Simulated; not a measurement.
TiRu:

```
CELL_PARAMETERS angstrom
3.06700 0.00000 0.00000
0.00000 3.06700 0.00000
0.00000 0.00000 3.06700
ATOMIC_POSITIONS crystal
Ru 0.00000 0.00000 0.00000
Ti 0.50000 0.50000 0.50000
```

Base run:

- Program: an electronic-structure code
- Functional: PBEsol
- Potentials or basis: built-in PAW
- Cutoff: 420 eV (not typed: the program's choice for these potentials)
- k mesh: 9 × 9 × 9
- Occupations: fermi-dirac, width 0.05 eV
- Spin: no spin polarisation

Its results: band gap on the k mesh none (metal or under the smearing width); pressure -4.5 GPa.

Problem. The run is repeated on the same cell with these changes: functional from PBEsol to LDA. What comes out?

Solution. Band gap on the k mesh none (metal or under the smearing width); pressure -10.1 GPa.

LDA binds more tightly than PBEsol, so the same cell stands under less pressure.

Caveats: the PAW data sets come from PBE, with cores solved anew for the run's functional, which leaves a small shift of forces and pressure.

Wall times with 2 atoms in the input: LDA band structure, 3.4 s; PBEsol band structure, 4.2 s. They ran on 2 threads of Intel Xeon at 2.5 GHz (Skylake/Cascade Lake). Each time covers all that its run computed. The hosts were shared, so the times are rough. The program was a development build.
